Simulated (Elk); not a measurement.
Density of states of Zn

```cif
data_structure
_symmetry_space_group_name_H-M 'P 1'
_symmetry_Int_Tables_number 1
_cell_length_a 2.6185
_cell_length_b 2.6185
_cell_length_c 7.4719
_cell_angle_alpha 100.633
_cell_angle_beta 100.633
_cell_angle_gamma 59.961
_cell_volume 43.33
loop_
_atom_site_label
_atom_site_type_symbol
_atom_site_fract_x
_atom_site_fract_y
_atom_site_fract_z
_atom_site_occupancy
Zn1 Zn 0.00000 0.00000 0.00000 1
Zn2 Zn 0.22198 0.22198 0.66550 1
Zn3 Zn 0.77802 0.77802 0.33450 1
```

The runs use the primitive cell with vectors (2.268, -1.308, 0.000), (2.268, 1.308, 0.000), (-1.592, 0.000, 7.300) Å, to which the k mesh refers.

The cell is the one relaxed in the Materials Project (mp-1187812), not relaxed further here; entries there can be hypothetical.

These are results of Elk 11.2.3 with local patches, DFT, PBE, all-electron APW+lo, Dirac cores, scalar-relativistic bands, not measurements.

Sampling and basis: a Γ-centred 14×14×5 k mesh, Fermi–Dirac smearing of 0.0272 eV, R·Kmax = 8 on the mean sphere radius, lmax = 10, no spin polarisation; no run of a second program bears this one out, and levels, gaps and moments can depend on Elk's basis and start.

Task: Which of the resolved shells contributes most within 0.3 eV of the Fermi level?

Result: Zn p, with 29 % of all states there; Zn s follows with 15 %.

Task: Where is the centre of the filled Zn d states between -15 eV and the top of the filled states?

Result: -7.51 eV from the Fermi level.

Task: Tabulate the density of states.

Result: States per eV and cell, averaged over 0.6 eV, from -9.6 to 5.9 eV, with energies (bin centres) from the Fermi level; empty bins are left out. The partial columns, the largest 3 alone, are parts inside the muffin-tin spheres by angular momentum, or the part between the spheres (interstitial), summed over atoms of an element.
| E (eV) | total | Zn d | interstitial | Zn p |
| --- | --- | --- | --- | --- |
| -9.4 | 0.46 | 0.05 | 0.20 | 0.02 |
| -8.8 | 2.46 | 1.60 | 0.47 | 0.06 |
| -8.2 | 13.51 | 11.91 | 1.13 | 0.13 |
| -7.6 | 19.64 | 18.51 | 0.85 | 0.15 |
| -7.1 | 16.43 | 15.89 | 0.37 | 0.07 |
| -6.5 | 1.21 | 0.89 | 0.16 | 0.05 |
| -5.9 | 0.65 | 0.25 | 0.20 | 0.07 |
| -5.3 | 0.66 | 0.19 | 0.23 | 0.09 |
| -4.8 | 0.68 | 0.15 | 0.26 | 0.11 |
| -4.2 | 0.74 | 0.13 | 0.30 | 0.14 |
| -3.6 | 0.79 | 0.12 | 0.33 | 0.17 |
| -3.0 | 0.82 | 0.11 | 0.35 | 0.19 |
| -2.4 | 0.86 | 0.11 | 0.37 | 0.21 |
| -1.9 | 0.83 | 0.10 | 0.36 | 0.22 |
| -1.3 | 0.88 | 0.09 | 0.39 | 0.25 |
| -0.7 | 0.82 | 0.09 | 0.36 | 0.24 |
| -0.1 | 0.63 | 0.07 | 0.28 | 0.19 |
| 0.5 | 0.63 | 0.08 | 0.27 | 0.16 |
| 1.0 | 0.81 | 0.10 | 0.34 | 0.17 |
| 1.6 | 1.15 | 0.14 | 0.48 | 0.25 |
| 2.2 | 1.13 | 0.13 | 0.48 | 0.27 |
| 2.8 | 0.90 | 0.10 | 0.39 | 0.22 |
| 3.3 | 0.96 | 0.11 | 0.41 | 0.25 |
| 3.9 | 1.02 | 0.11 | 0.44 | 0.27 |
| 4.5 | 1.18 | 0.13 | 0.51 | 0.32 |
| 5.1 | 1.23 | 0.14 | 0.54 | 0.34 |
| 5.7 | 1.06 | 0.12 | 0.46 | 0.30 |

The Elk run behind this (3 atoms in its input) needed 4.6 min (wall time) on one thread of Intel Xeon Platinum 8488C (Sapphire Rapids). Command: `OMP_NUM_THREADS=1 elk`. The host was shared with other jobs.
